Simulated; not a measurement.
Relaxation of Sn$_{15}$IrO$_{32}$

The calculation used an electronic-structure code, DFT PBE, scalar-relativistic, plane waves, PAW. (420 eV cutoff, 2×2×2 k-mesh, shifted by half a step, Gaussian smearing of 0.01 eV, collinear spin)

What was changed: Ir on a Sn site (Wyckoff letter c), charge -1, atoms relaxed at the host's cell.

Spin-orbit coupling is left out, which matters for the bands and energies of heavy elements. The starting moments were lost, and the run ended without a moment.

In a supercell of 48 atoms the defect feels its periodic images.

Command:

```bash
dft run input.yaml --threads 4 --pin off --max-ram 10240MiB --backend cpu --events-out ev --progress --plain --runs-dir out
```

Input:

```yaml
crystal:
  lattice:
    - [-4.7892441572, 5.8241797358, 5.3055797788]
    - [-4.7892441572, -5.8241797358, -5.3055797788]
    - [4.7892441572, -5.8241797358, 5.3055797788]
  atoms:
    - { symbol: Ir, position: [0.625, 0.9257313793, 0.0507313793], spin: 2.0 }
    - { symbol: Sn, position: [0.125, 0.9182567445, 0.5432567445] }
    - { symbol: Sn, position: [0.125, 0.416357269, 0.041357269] }
    - { symbol: Sn, position: [0.625, 0.4160327411, 0.5410327411] }
    - { symbol: Sn, position: [0.1288218416, 0.5852461113, 0.7081604639] }
    - { symbol: Sn, position: [0.6265885131, 0.5853319606, 0.2073034459] }
    - { symbol: Sn, position: [0.6234114869, 0.0807149327, 0.7087434475] }
    - { symbol: Sn, position: [0.1211781584, 0.0793386223, 0.2064242697] }
    - { symbol: Sn, position: [0.3745674806, 0.0834203002, 0.9563503149] }
    - { symbol: Sn, position: [0.8754325194, 0.0817828343, 0.4588528196] }
    - { symbol: Sn, position: [0.8754978276, 0.5810353224, 0.9561604559] }
    - { symbol: Sn, position: [0.3745021724, 0.5806626284, 0.4555374948] }
    - { symbol: Sn, position: [0.3761682193, 0.9170106437, 0.2937527656] }
    - { symbol: Sn, position: [0.8706316379, 0.9157263282, 0.7931495701] }
    - { symbol: Sn, position: [0.8738317807, 0.4175845463, 0.2908424244] }
    - { symbol: Sn, position: [0.3793683621, 0.4225179322, 0.7950946903] }
    - { symbol: O, position: [0.173208175, 0.8316398167, 0.7353318196] }
    - { symbol: O, position: [0.6753856852, 0.8336839793, 0.2341745496] }
    - { symbol: O, position: [0.6742666898, 0.3304553973, 0.734545871] }
    - { symbol: O, position: [0.1722138447, 0.3293621727, 0.2342723985] }
    - { symbol: O, position: [0.8367193755, 0.9388669441, 0.0171292681] }
    - { symbol: O, position: [0.344795699, 0.937594137, 0.5140824138] }
    - { symbol: O, position: [0.3466349596, 0.4388213081, 0.0143464383] }
    - { symbol: O, position: [0.8472320874, 0.4379350405, 0.5141207276] }
    - { symbol: O, position: [0.4132806245, 0.6804098925, 0.8521475686] }
    - { symbol: O, position: [0.905204301, 0.6692867149, 0.342798438] }
    - { symbol: O, position: [0.9033650404, 0.1677114787, 0.8421863485] }
    - { symbol: O, position: [0.4027679126, 0.1668886402, 0.3407029531] }
    - { symbol: O, position: [0.5746143148, 0.0587888644, 0.9082982941] }
    - { symbol: O, position: [0.076791825, 0.0621236446, 0.4084316417] }
    - { symbol: O, position: [0.0777861553, 0.5620585538, 0.9071483279] }
    - { symbol: O, position: [0.5757333102, 0.5602791812, 0.4061887075] }
    - { symbol: O, position: [0.4307306268, 0.9385849384, 0.0928114296] }
    - { symbol: O, position: [0.9234289409, 0.9381229905, 0.5938034144] }
    - { symbol: O, position: [0.924093329, 0.4374399787, 0.0916116586] }
    - { symbol: O, position: [0.4250955685, 0.4395046393, 0.5931790691] }
    - { symbol: O, position: [0.5951206794, 0.3315817695, 0.1579941932] }
    - { symbol: O, position: [0.0993595398, 0.3344198215, 0.6576580819] }
    - { symbol: O, position: [0.0968868911, 0.8303519804, 0.1555436517] }
    - { symbol: O, position: [0.5937458976, 0.8298753832, 0.6533224108] }
    - { symbol: O, position: [0.1506404602, 0.0582985421, 0.9850602816] }
    - { symbol: O, position: [0.6548793206, 0.0628735138, 0.4864610901] }
    - { symbol: O, position: [0.6562541024, 0.5595765133, 0.9861294856] }
    - { symbol: O, position: [0.1531131089, 0.5586567606, 0.4834650893] }
    - { symbol: O, position: [0.8192693732, 0.1620808028, 0.2578543116] }
    - { symbol: O, position: [0.3265710591, 0.1703744735, 0.7646940496] }
    - { symbol: O, position: [0.325906671, 0.6675183296, 0.2633466498] }
    - { symbol: O, position: [0.8249044315, 0.6680835006, 0.7644090708] }
  host:
    lattice:
      - [4.7892441572, 0.0, 0.0]
      - [0.0, 5.8241797358, 0.0]
      - [0.0, 0.0, 5.3055797788]
    atoms:
      - { symbol: Sn, position: [0.5, 0.6651682922, 0.75] }
      - { symbol: Sn, position: [0.0, 0.8348317078, 0.25] }
      - { symbol: Sn, position: [0.5, 0.3348317078, 0.25] }
      - { symbol: Sn, position: [0.0, 0.1651682922, 0.75] }
      - { symbol: O, position: [0.7301375858, 0.6070668389, 0.0781721786] }
      - { symbol: O, position: [0.2301375858, 0.8929331611, 0.9218278214] }
      - { symbol: O, position: [0.7698624142, 0.8929331611, 0.5781721786] }
      - { symbol: O, position: [0.2698624142, 0.6070668389, 0.4218278214] }
      - { symbol: O, position: [0.7301375858, 0.3929331611, 0.5781721786] }
      - { symbol: O, position: [0.2301375858, 0.1070668389, 0.4218278214] }
      - { symbol: O, position: [0.7698624142, 0.1070668389, 0.0781721786] }
      - { symbol: O, position: [0.2698624142, 0.3929331611, 0.9218278214] }
total_charge: -1
basis:
  ecutwfc: 420
  xc_grid: 2
kpoints:
  mp_grid: { grid: [2, 2, 2], shift: [0.5, 0.5, 0.5] }
hamiltonian:
  xc: pbe
scf:
  occupations: { method: gaussian, width: 0.01 }
output:
  forces: true
  stress: false
  eigenvalues: true
  populations: true
  charged_corrections:
    defect_position: [0.625, 0.91741585, 0.04241585]
    epsilon: [[13.8612, 0.0, 0.0], [0.0, 13.3865, 0.0], [0.0, 0.0, 13.2159]]
  write_density: true
  write_potential: true
  elf: true
  volumetric_format: npy
magnetization:
  spin_polarized: true
relax:
  adjacent_minimum: "off"
  f_tol: 0.025
  max_steps: 45
```

F is the free energy.

Steps:

```csv
step,F − F(1) (eV),largest force component (eV/Å)
1,0.0000,0.554
2,-0.0920,0.388
3,-0.0847,0.476
4,-0.1260,0.069
5,-0.1263,0.021
```

Relaxed structure:

```xyz
48
Lattice="-4.7892 5.8242 5.3056 -4.7892 -5.8242 -5.3056 4.7892 -5.8242 5.3056" Properties=species:S:1:pos:R:3 pbc="T T T"
Ir   -7.1839   -2.0476   -1.3264
Sn   -2.3946   -7.7933   -1.3264
Sn   -2.3946   -1.9476   -1.3264
Sn   -2.3946   -1.9295    3.9792
Sn   -0.0364   -6.7848    1.3514
Sn   -4.8184   -0.9732    1.3198
Sn    0.0292   -0.9732    6.6386
Sn    0.0364   -0.9607    1.3014
Sn    2.3866   -3.8698    6.6334
Sn   -2.3866    1.9544    6.6306
Sn   -2.3971   -3.8611    6.6297
Sn   -2.3921   -3.8611    1.3286
Sn   -4.7975   -4.8550   -1.3227
Sn   -4.7531   -4.8941    3.9834
Sn   -4.7810    0.9692    3.9755
Sn   -0.0362   -4.8941    3.9749
O    -1.2906   -8.1163    0.4017
O    -6.0960   -2.2975    0.4047
O    -1.2922   -2.2782    5.7181
O    -1.2977   -2.2797    0.4158
O    -8.4112   -0.6229   -0.4054
O    -3.6824   -6.4502   -0.4263
O    -3.6990   -0.6339   -0.4167
O    -3.6953   -0.6188    4.9076
O    -1.1673   -6.4471    3.0582
O    -5.8961   -0.6261    3.0791
O    -1.0903   -0.6339    8.3751
O    -1.0939   -0.6188    3.0508
O     1.3067   -2.2975    7.5537
O     1.2906   -2.2921    2.2511
O     1.2977   -8.1039    2.2370
O    -3.4971   -2.2782    2.2403
O    -6.0723   -3.4936   -2.2348
O    -6.0697   -3.5545    3.0745
O    -6.0846    2.2895    3.0679
O    -1.2968   -3.5262    3.0706
O    -3.6804    0.6028    2.2441
O     1.0921   -5.1967    2.2371
O    -3.6881   -5.1811   -3.0637
O    -3.7051   -5.1719    2.2080
O     3.6972   -5.1967    5.7213
O    -1.1088    0.6028    5.7143
O    -1.0841   -5.1719    5.7504
O    -1.1011   -5.1811    0.4110
O    -3.5062    2.3305    4.8876
O     1.2805   -3.5545    4.8839
O    -3.4939   -3.5347   -0.4151
O    -3.4924   -3.5262    4.8878
```

The run converged. Time: 4.4 min on 4 threads of Intel(R) Xeon(R) Platinum 8488C (Sapphire Rapids), with other jobs on the host, peak memory 3.5 GiB.